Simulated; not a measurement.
Runs of the program on SnTe. The structure is cubic, space group Fm-3m (No. 225). The conventional cell has a = 6.302 Å, b = 6.302 Å, c = 6.302 Å, α = 90.00°, β = 90.00°, γ = 90.00°. Around Te (site symmetry m-3m) lie 6 Sn at 3.15 Å. Sn (site symmetry m-3m) is surrounded by 6 Te at 3.15 Å.

| task | level | cell | cutoff (eV) | basis error allowed | pressure (GPa) | V0 of scaled cells (Å³/atom) | B0 (GPa) |
| --- | --- | --- | --- | --- | --- | --- | --- |
| equation of state | PBEsol | as given | - | 0.0005 eV/atom | - | 31.03 | (a) |
| single point | PBEsol | as given | 185 | 0.001 eV/atom | (b) | - | - |
| equation of state | r2SCAN | as given | - | 0.001 eV/atom | - | 32.31 | 44 |
| single point | PBEsol | atoms moved at random, drawn with an rms of 0.05 Å | 194 | 0.001 eV/atom | -0.3 | - | - |

Alike in all rows: potentials or basis all-electron LAPW, scalar-relativistic; no spin polarisation; k mesh 7 × 7 × 7; smearing fermi-dirac 0.05 eV.

Problem. Estimate the missing entries.

Solution. (a) 47; (b) -0.4.

Wall-clock times with 2 atoms in the input: PBEsol single point (2 runs), 6.5 to 86 s each; PBEsol equation of state, 55 s; r2SCAN equation of state, 67 s. They ran on one thread of Arm Neoverse V1. The times give a sense of scale, and aren't a controlled comparison. The hosts were shared with other jobs. The program was a development build.
